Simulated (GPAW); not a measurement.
# HoAg (Pm-3m) in GPAW: convergence with plane-wave cutoff (eV)

Aim: find how far plane-wave cutoff (eV) must go before the results for HoAg settle, at PBE. This setting moves, with any that are tied to it; all else stays.

Program: GPAW 26.7.0. These are calculated values, not measurements. Logs are shortened: lines on timing, memory, paths and dates and some standing lists are left out, and cuts for length are marked. The log counts tension as positive stress, the text compression.

**1. The structure**

It takes space group Pm-3m (No. 221, cubic). Conventional cell: a = 3.600 Å, b = 3.600 Å, c = 3.600 Å, α = 90.00°, β = 90.00°, γ = 90.00°. Ho (site symmetry m-3m) is surrounded by 8 Ag at 3.12 Å. Ag (site symmetry m-3m) has 8 Ho at 3.12 Å as nearest neighbours.

**2. With plane-wave cutoff (eV) 300**

Input file run.py:

```python
from ase import Atoms
from ase.dft.bandgap import bandgap
from ase.io import write
from ase.units import GPa
from gpaw import GPAW, PW

atoms = Atoms(['Ho', 'Ag'],
              cell=[[3.6, 0.0, 0.0],
                    [0.0, 3.6, 0.0],
                    [0.0, 0.0, 3.6]],
              scaled_positions=[[0.5, 0.5, 0.5],
                                [0.0, 0.0, 0.0]],
              pbc=True)
atoms.set_initial_magnetic_moments([4.0, 0.0])

calc = GPAW(mode=PW(300),
            xc='PBE',
            kpts={'size': (6, 6, 6), 'gamma': True},
            occupations={'name': 'fermi-dirac', 'width': 0.05},
            nbands=36,
            convergence={'density': 1e-05, 'energy': 1e-05},
            maxiter=100,
            txt='gpaw.txt')
atoms.calc = calc
energy = atoms.get_potential_energy()
forces = atoms.get_forces()
stress = atoms.get_stress()
calc.write('gs.gpw')
write('result.traj', atoms)
print(f'Energy: {energy:.6f} eV')
print('Forces (eV/A):')
print(forces.round(4))
print('Stress (GPa):', (stress / GPa).round(3))
print('Moments:', calc.get_magnetic_moments().round(3))
print('Fermi level:', round(calc.get_fermi_level(), 4), 'eV')
print(f'Gap: {bandgap(calc)[0]:.4f} eV, direct: {bandgap(calc, direct=True)[0]:.4f} eV')
```

Potentials or basis: GPAW PAW data sets (gpaw-data 1.2.1), pw.

Run with:

```sh
$ OMP_NUM_THREADS=1 python run.py
```

Run time: 35 s. Hardware: 1 thread of Arm Neoverse V1, shared host; peak memory 0.16 GiB.

Results:

| Property | Result |
| --- | --- |
| Free energy | -6.7217 eV |
| Pressure | 1.2 GPa |
| Band gap on the k mesh | none (metal or under the smearing width) |
| Net moment | 3.58 μB per cell |
| Site moments | Ho +3.50; Ag +0.00 μB |

**3. With plane-wave cutoff (eV) 350**

Changes to run.py since step 2:

```diff
@@ -15,3 +15,3 @@
 
-calc = GPAW(mode=PW(300),
+calc = GPAW(mode=PW(350),
             xc='PBE',
```

Potentials or basis: GPAW PAW data sets (gpaw-data 1.2.1), pw.

Run with:

```sh
$ OMP_NUM_THREADS=1 python run.py
```

Run time: 38 s. Hardware: 1 thread of Arm Neoverse V1, shared host; peak memory 0.17 GiB.

Results:

```yaml
Free_energy: -6.9034 eV
Pressure: 0.7 GPa
Band_gap_on_the_k_mesh: none (metal or under the smearing width)
Net_moment: 3.57 μB per cell
Site_moments: Ho +3.49; Ag +0.00 μB
```

**4. With plane-wave cutoff (eV) 400**

Changes to run.py since step 3:

```diff
@@ -15,3 +15,3 @@
 
-calc = GPAW(mode=PW(350),
+calc = GPAW(mode=PW(400),
             xc='PBE',
```

Run with:

```sh
$ OMP_NUM_THREADS=1 python run.py
```

Run time: 62 s. Hardware: 1 thread of Arm Neoverse V1, shared host; peak memory 0.18 GiB.

What came out:

| Quantity | Value |
| --- | --- |
| Free energy | -7.0795 eV |
| Pressure | 1.2 GPa |
| Band gap on the k mesh | none (metal or under the smearing width) |
| Net moment | 3.56 μB per cell |
| Site moments | Ho +3.49; Ag +0.00 μB |

**5. With plane-wave cutoff (eV) 500**

Changes to run.py since step 4:

```diff
@@ -15,3 +15,3 @@
 
-calc = GPAW(mode=PW(400),
+calc = GPAW(mode=PW(500),
             xc='PBE',
```

Run with:

```sh
$ OMP_NUM_THREADS=1 python run.py
```

It took 57 s on 1 thread of Arm Neoverse V1, shared host; peak memory 0.19 GiB.

What came out:

```
Free energy            : -7.2359 eV
Pressure               : 3.5 GPa
Band gap on the k mesh : none (metal or under the smearing width)
Net moment             : 3.55 μB per cell
Site moments           : Ho +3.48; Ag +0.00 μB
```

**6. With plane-wave cutoff (eV) 600**

Changes to run.py since step 5:

```diff
@@ -15,3 +15,3 @@
 
-calc = GPAW(mode=PW(500),
+calc = GPAW(mode=PW(600),
             xc='PBE',
```

Potentials or basis: GPAW PAW data sets (gpaw-data 1.2.1), pw.

Run with:

```sh
$ OMP_NUM_THREADS=1 python run.py
```

Run time: 91 s. Hardware: 1 thread of Arm Neoverse V1, shared host; peak memory 0.21 GiB.

The run converged. Its results:

* Free energy: -7.2476 eV
* Pressure: 3.8 GPa
* Band gap on the k mesh: none (metal or under the smearing width)
* Net moment: 3.55 μB per cell
* Site moments: Ho +3.48; Ag +0.00 μB

**7. With plane-wave cutoff (eV) 700**

Changes to run.py since step 6:

```diff
@@ -15,3 +15,3 @@
 
-calc = GPAW(mode=PW(600),
+calc = GPAW(mode=PW(700),
             xc='PBE',
```

Run with:

```sh
$ OMP_NUM_THREADS=1 python run.py
```

Run time: 1.9 min. Hardware: 1 thread of Arm Neoverse V1, shared host; peak memory 0.23 GiB.

Results (log left out):

| Item | Value |
| --- | --- |
| Free energy | -7.2630 eV |
| Pressure | 3.7 GPa |
| Band gap on the k mesh | none (metal or under the smearing width) |
| Net moment | 3.55 μB per cell |
| Site moments | Ho +3.48; Ag +0.00 μB |

**8. With plane-wave cutoff (eV) 800**

Changes to run.py since step 7:

```diff
@@ -15,3 +15,3 @@
 
-calc = GPAW(mode=PW(700),
+calc = GPAW(mode=PW(800),
             xc='PBE',
```

Run with:

```sh
$ OMP_NUM_THREADS=1 python run.py
```

It took 2 min on 1 thread of Arm Neoverse V1, shared host; peak memory 0.25 GiB.

It converged, with:

```yaml
Free_energy: -7.2725 eV
Pressure: 3.9 GPa
Band_gap_on_the_k_mesh: none (metal or under the smearing width)
Net_moment: 3.55 μB per cell
Site_moments: Ho +3.48; Ag +0.00 μB
```

**9. With plane-wave cutoff (eV) 1000**

Changes to run.py since step 8:

```diff
@@ -15,3 +15,3 @@
 
-calc = GPAW(mode=PW(800),
+calc = GPAW(mode=PW(1000),
             xc='PBE',
```

Potentials or basis: GPAW PAW data sets (gpaw-data 1.2.1), pw.

Run with:

```sh
$ OMP_NUM_THREADS=1 python run.py
```

Wall time 2.8 min (1 thread of Arm Neoverse V1, shared host); peak memory 0.29 GiB.

The run converged. Its results:

- Free energy: -7.2755 eV
- Pressure: 3.9 GPa
- Band gap on the k mesh: none (metal or under the smearing width)
- Net moment: 3.55 μB per cell
- Site moments: Ho +3.48; Ag +0.00 μB

**10. With plane-wave cutoff (eV) 1200**

Changes to run.py since step 9:

```diff
@@ -15,3 +15,3 @@
 
-calc = GPAW(mode=PW(1000),
+calc = GPAW(mode=PW(1200),
             xc='PBE',
```

Potentials or basis: GPAW PAW data sets (gpaw-data 1.2.1), pw.

Run with:

```sh
$ OMP_NUM_THREADS=1 python run.py
```

gpaw.txt:

```text
__  _  _
 | _ |_)|_||  |
 |__||  | ||/\| - 26.7.0

Input parameters:
  mode=PW(ecut=1200.0),
  convergence={'density': 1e-05, 'energy': 1e-05},
  kpts=MonkhorstPack(size=(6, 6, 6), gamma=True),
  maxiter=100,
  nbands=36,
  occupations=Occupations(name='fermi-dirac', width=0.05),
  xc=XC(name='PBE')

Diagonalizing LCAO Hamiltonian
Converting LCAO to pw mode
   .--------.
  /|        |
 * |        |
 | |  Ho    |
 | .--------.
 |/        /
 Ag-------*

Atoms  # Å, Bohr magnetons
|   | symbol |        x |        y |        z |    initial magnetic moments |
|---|--------|----------|----------|----------|-----------------------------|
| 0 |     Ho | 1.800000 | 1.800000 | 1.800000 | ( 0.0000,  0.0000,  4.0000) |
| 1 |     Ag | 0.000000 | 0.000000 | 0.000000 | ( 0.0000,  0.0000,  0.0000) |

Unit cell  # Å
| periodic |        x |        y |        z |  lengths |    angles |
|----------|----------|----------|----------|----------|-----------|
|      yes | 3.600000 | 0.000000 | 0.000000 | 3.600000 | 90.000000 |
|      yes | 0.000000 | 3.600000 | 0.000000 | 3.600000 | 90.000000 |
|      yes | 0.000000 | 0.000000 | 3.600000 | 3.600000 | 90.000000 |

Number of symmetries: 48
Symmetry operations  # r_c * U_cc + t_c -> r_c
|    | kind |            matrix            |
|----|------|------------------------------|
|  0 |  E   |  1, 0, 0,  0, 1, 0,  0, 0, 1 |
|  1 |  σ   |  1, 0, 0,  0, 1, 0,  0, 0,-1 |
|  2 |  σ   |  1, 0, 0,  0, 0, 1,  0, 1, 0 |
|  3 |  C4  |  1, 0, 0,  0, 0, 1,  0,-1, 0 |
|  4 |  C4  |  1, 0, 0,  0, 0,-1,  0, 1, 0 |
|  5 |  σ   |  1, 0, 0,  0, 0,-1,  0,-1, 0 |
|  6 |  σ   |  1, 0, 0,  0,-1, 0,  0, 0, 1 |
|  7 |  C2  |  1, 0, 0,  0,-1, 0,  0, 0,-1 |
|  8 |  σ   |  0, 1, 0,  1, 0, 0,  0, 0, 1 |
|  9 |  C2  |  0, 1, 0,  1, 0, 0,  0, 0,-1 |
| 10 |  C3  |  0, 1, 0,  0, 0, 1,  1, 0, 0 |
| 11 |  S6  |  0, 1, 0,  0, 0, 1, -1, 0, 0 |
| 12 |  S6  |  0, 1, 0,  0, 0,-1,  1, 0, 0 |
| 13 |  C3  |  0, 1, 0,  0, 0,-1, -1, 0, 0 |
| 14 |  C4  |  0, 1, 0, -1, 0, 0,  0, 0, 1 |
| 15 |  S4  |  0, 1, 0, -1, 0, 0,  0, 0,-1 |
| 16 |  C3  |  0, 0, 1,  1, 0, 0,  0, 1, 0 |
| 17 |  S6  |  0, 0, 1,  1, 0, 0,  0,-1, 0 |
| 18 |  σ   |  0, 0, 1,  0, 1, 0,  1, 0, 0 |
| 19 |  C4  |  0, 0, 1,  0, 1, 0, -1, 0, 0 |
| 20 |  C2  |  0, 0, 1,  0,-1, 0,  1, 0, 0 |
| 21 |  S4  |  0, 0, 1,  0,-1, 0, -1, 0, 0 |
| 22 |  S6  |  0, 0, 1, -1, 0, 0,  0, 1, 0 |
| 23 |  C3  |  0, 0, 1, -1, 0, 0,  0,-1, 0 |
| 24 |  S6  |  0, 0,-1,  1, 0, 0,  0, 1, 0 |
| 25 |  C3  |  0, 0,-1,  1, 0, 0,  0,-1, 0 |
| 26 |  C4  |  0, 0,-1,  0, 1, 0,  1, 0, 0 |
| 27 |  σ   |  0, 0,-1,  0, 1, 0, -1, 0, 0 |
| 28 |  S4  |  0, 0,-1,  0,-1, 0,  1, 0, 0 |
| 29 |  C2  |  0, 0,-1,  0,-1, 0, -1, 0, 0 |
| 30 |  C3  |  0, 0,-1, -1, 0, 0,  0, 1, 0 |
| 31 |  S6  |  0, 0,-1, -1, 0, 0,  0,-1, 0 |
| 32 |  C4  |  0,-1, 0,  1, 0, 0,  0, 0, 1 |
| 33 |  S4  |  0,-1, 0,  1, 0, 0,  0, 0,-1 |
| 34 |  S6  |  0,-1, 0,  0, 0, 1,  1, 0, 0 |
| 35 |  C3  |  0,-1, 0,  0, 0, 1, -1, 0, 0 |
| 36 |  C3  |  0,-1, 0,  0, 0,-1,  1, 0, 0 |
| 37 |  S6  |  0,-1, 0,  0, 0,-1, -1, 0, 0 |
| 38 |  σ   |  0,-1, 0, -1, 0, 0,  0, 0, 1 |
| 39 |  C2  |  0,-1, 0, -1, 0, 0,  0, 0,-1 |
| 40 |  σ   | -1, 0, 0,  0, 1, 0,  0, 0, 1 |
| 41 |  C2  | -1, 0, 0,  0, 1, 0,  0, 0,-1 |
| 42 |  C2  | -1, 0, 0,  0, 0, 1,  0, 1, 0 |
| 43 |  S4  | -1, 0, 0,  0, 0, 1,  0,-1, 0 |
| 44 |  S4  | -1, 0, 0,  0, 0,-1,  0, 1, 0 |
| 45 |  C2  | -1, 0, 0,  0, 0,-1,  0,-1, 0 |
| 46 |  C2  | -1, 0, 0,  0,-1, 0,  0, 0, 1 |
| 47 |  i   | -1, 0, 0,  0,-1, 0,  0, 0,-1 |

BZ-sampling:
  Number of BZ points: 216
  Number of IBZ points: 20

  Monkhorst-Pack size: [6, 6, 6]
  Monkhorst-Pack shift: [0.08333333333333333, 0.08333333333333333, 0.08333333333333333]

K-points  # in reciprocal-cell coordinates
|     |                                coordinates |     weight |
|-----|--------------------------------------------|------------|
|   0 | (  0.00000000,   0.00000000,   0.00000000) | 0.00462963 |
|   1 | (  0.16666667,   0.00000000,   0.00000000) | 0.02777778 |
|   2 | (  0.16666667,   0.16666667,   0.00000000) | 0.05555556 |
|   3 | (  0.16666667,   0.16666667,   0.16666667) | 0.03703704 |
|   4 | (  0.33333333,   0.00000000,   0.00000000) | 0.02777778 |
|   5 | (  0.33333333,   0.16666667,   0.00000000) | 0.11111111 |
|   6 | (  0.33333333,   0.16666667,   0.16666667) | 0.11111111 |
|   7 | (  0.33333333,   0.33333333,   0.00000000) | 0.05555556 |
|   8 | (  0.33333333,   0.33333333,   0.16666667) | 0.11111111 |
|   9 | (  0.33333333,   0.33333333,   0.33333333) | 0.03703704 |
| ... |                                            |            |
|  19 | (  0.50000000,   0.50000000,   0.50000000) | 0.00462963 |

Plane wave coefficients: 4436
Cutoff: 1200.0 eV

Spin-components: 2 (collinear spins)
Bands:           36
Projectors:      14
Spin-degeneracy: 1
Datatype:        complex128

Parallelization:
  kpt:    1
  domain: 1
  band:   1

Density:
  Valence electrons: 38.0
  Components: 2
  Grid points: [30 30 30]
  Charge: 0.0  # |e|

Potential:
  Grid points: [30 30 30]

species:
  Ho:
    name:    Holmium
    Z:       67.0
    valence: 21
    core:    46
    charge:  0.0  # [|e|]
    compensation charges:
      type: gauss
      rc: 0.35  # [Å]
      lmax: 2
    cutoffs:
      filter: 1.17  # [Å]
      core: 1.75  # [Å]
    projectors
    | kind |    occ | energy [eV] | rcut [Å] |
    |------|--------|-------------|----------|
    |   5s |  2.000 |     -50.378 |    1.164 |
    |   6s |  2.000 |      -3.789 |    1.164 |
    |   5p |  6.000 |     -25.868 |    1.164 |
    |   6p |  0.000 |      -1.147 |    1.164 |
    |   5d |  0.000 |      -1.042 |    1.164 |
    |   4f | 11.000 |      -3.138 |    1.164 |
    |    d |        |      26.169 |    1.164 |
    |    f |        |      24.074 |    1.164 |

    Using partial waves for Ho as LCAO basis

  Ag:
    name:    Silver
    Z:       47.0
    valence: 17
    core:    30
    charge:  0.0  # [|e|]
    compensation charges:
      type: gauss
      rc: 0.40  # [Å]
      lmax: 2
    cutoffs:
      filter: 2.35  # [Å]
      core: 2.19  # [Å]
    projectors
    | kind |    occ | energy [eV] | rcut [Å] |
    |------|--------|-------------|----------|
    |   5s |  1.000 |      -4.401 |    1.286 |
    |   4p |  6.000 |     -58.577 |    1.328 |
    |   5p |  0.000 |      -0.738 |    1.328 |
    |   4d | 10.000 |      -7.446 |    1.180 |
    |    s |        |      22.811 |    1.286 |
    |    d |        |      19.766 |    1.180 |

    Using partial waves for Ag as LCAO basis

Reference energy: -487904.785866  # eV

eigensolver:
  PPCG
  Converge bands: occupied
  niter=2

density mixing:
  MSR1-Mixer
  Pratt-step length: 0.05
  Maximum mixing coefficient: 0.75
  Old densities: 10
  SVD Regularization: 0.005
  Good broyden scale: 1.0
  Trust region scale: 1.0
  Backstep threshold: 4.0
  History deletion threshold: 6.0
  Fourier metric: weight=20.0, sigma=0.015

occupation numbers:
  Fermi-Dirac:
    width: 0.0500  # eV

poisson solver:
  ecut: 9600.0  # eV

xc functional:
  name: PBE with 2 nearest neighbor stencil

convergence criteria:
- Maximum integral of absolute [dens]ity change: 1e-05 electrons / valence electron
- Maximum [total energy] change in last 3 cyles: 1e-05 eV / valence electron
- Maximum integral of absolute [eigenst]ate change: 4e-08 eV^2 / valence electron
maximum number of iterations: 100

SCF iterations
|iter     | |      energy | eigst |  dens |  magmom |
|---------|-|-------------|-------|-------|---------|
|iter:   1| |  -25.545158 | +0.68 |       |  +3.8309|
|iter:   2| |   -8.056468 | -1.08 | -0.53 |  +3.6586|
|iter:   3| |   -7.589395 | -1.84 | -1.05 |  +3.5691|
|iter:   4| |   -7.369751 | -3.21 | -1.07 |  +3.5902|
|iter:   5| |   -7.268535 | -3.48 | -1.22 |  +3.6068|
|iter:   6| |   -7.203284 | -2.77 | -1.33 |  +3.6552|
|iter:   7| |   -7.228075 | -3.46 | -1.68 |  +3.6867|
|iter:   8| |   -7.248081 | -3.52 | -1.62 |  +3.7071|
|iter:   9| |   -7.180742 | -3.25 | -1.48 |  +3.6627|
|iter:  10| |   -7.180274 | -4.79 | -2.18 |  +3.6441|
|iter:  11| |   -7.178853 | -4.16 | -2.14 |  +3.5833|
|iter:  12| |   -7.178743 | -5.82 | -2.74 |  +3.5799|
|iter:  13| |   -7.178822c| -7.00 | -3.27 |  +3.5709|
|iter:  14| |   -7.178921c| -6.41 | -3.40 |  +3.5539|
|iter:  15| |   -7.178925c| -7.91c| -3.73 |  +3.5522|
|iter:  16| |   -7.178939c| -7.83c| -3.93 |  +3.5517|
|iter:  17| |   -7.178933c| -8.47c| -4.30 |  +3.5510|
|iter:  18| |   -7.178933c| -8.90c| -4.88 |  +3.5510|
|iter:  19| |   -7.178933c| -9.30c| -5.15c|  +3.5510|

Converged in 19 steps
Energy contributions relative to reference atoms: (reference = -487904.785866)

Energy contributions:
  Kinetic:         -50.706531
  Coulomb:          45.024898
  Zero:              1.121662
  External:          0.000000
  Xc:               -2.519455
  Entropy:          -0.199015
  Spinorbit:         0.000000
  ----------------------------
  Free energy:      -7.278440
  Extrapolated:     -7.178933

dipole moment: (-11.394870, -11.394870, -11.394870)  # |e|*Ang

Total magnetic moment: (0.000000, 0.000000, 3.551021)

Local magnetic moments
|        x |        y |        z |
|----------|----------|----------|
| 0.000000 | 0.000000 | 3.482373 |  # Ho   0
| 0.000000 | 0.000000 | 0.003789 |  # Ag   1

Fermi level: 8.811
Eigenvalues  # (at kpt = [0.000, 0.000, 0.000])
| band index |      eig [eV] | occ [0-1] |      eig [eV] | occ [0-1] |
|------------|---------------|-----------|---------------|-----------|
|          0 |       -47.185 |     1.000 |       -47.181 |     1.000 |
|        ... |               |           |               |           |
|         12 |         4.122 |     1.000 |         4.129 |     1.000 |
|         13 |         6.075 |     1.000 |         8.775 |     0.671 |
|         14 |         6.103 |     1.000 |         8.775 |     0.671 |
|         15 |         6.103 |     1.000 |         8.775 |     0.671 |
|         16 |         6.103 |     1.000 |         8.779 |     0.653 |
|         17 |         6.188 |     1.000 |         8.779 |     0.653 |
|         18 |         6.188 |     1.000 |         8.779 |     0.653 |
|         19 |         6.188 |     1.000 |         8.861 |     0.268 |
|         20 |         9.990 |     0.000 |        10.266 |     0.000 |
|         21 |         9.990 |     0.000 |        10.266 |     0.000 |
|         22 |        14.320 |     0.000 |        14.787 |     0.000 |
|         23 |        14.320 |     0.000 |        14.787 |     0.000 |
|         24 |        14.320 |     0.000 |        14.787 |     0.000 |
|         25 |        15.064 |     0.000 |        15.251 |     0.000 |
|         26 |        15.064 |     0.000 |        15.251 |     0.000 |
|        ... |               |           |               |           |
|         35 |        31.010 |     0.000 |        31.198 |     0.000 |

No gap
No difference between direct/indirect transitions

Forces  # eV/Ang
|       x |       y |       z |
|---------|---------|---------|
| 0.00000 | 0.00000 | 0.00000 |  # Ho   0
| 0.00000 | 0.00000 | 0.00000 |  # Ag   1

Stress tensor  # eV/Ang^3
|         x |         y |         z |
|-----------|-----------|-----------|
| -0.024623 |  0.000000 |  0.000000 |
|  0.000000 | -0.024623 |  0.000000 |
|  0.000000 |  0.000000 | -0.024623 |

# Writing to gs.gpw (mode='')
```

Run time: 3.7 min. Hardware: 1 thread of Arm Neoverse V1, shared host; peak memory 0.34 GiB.

Results:

* Free energy: -7.2784 eV
* Pressure: 3.9 GPa
* Band gap on the k mesh: none (metal or under the smearing width)
* Net moment: 3.55 μB per cell
* Site moments: Ho +3.48; Ag +0.00 μB

**11. Result**

```csv
plane-wave cutoff (eV),"energy less the tightest run, at zero smearing (meV/atom)",pressure (GPa),largest site moment (μB),SCF cycles,CPU time (s),peak memory (GiB)
300,278.23,1.24,3.50,18,35,0.16
350,187.40,0.73,3.49,19,38,0.17
400,99.36,1.16,3.49,20,62,0.18
500,21.26,3.46,3.48,19,57,0.19
600,15.41,3.81,3.48,19,91,0.21
700,7.72,3.68,3.48,19,110,0.23
800,2.95,3.89,3.48,19,120,0.25
1000,1.45,3.88,3.48,19,170,0.29
1200,0.00,3.95,3.48,19,220,0.34
```

Against the tightest run, the pressure stays within 0.1 GPa from 800 on; the largest site moment stays within 0.02 μB from 300 on. Not settled before the last step: the energy (to 1 meV/atom). The tightest run that finished is the yardstick and may itself not be fully converged.

Caveats: one-centre terms of the f shell are cut off; the magnetic or orbital state may not be the lowest; spin-orbit coupling is left out, which moves the levels of the heavy elements; without U or exact exchange the f levels are misplaced, which can close gaps and shift moments and volumes.
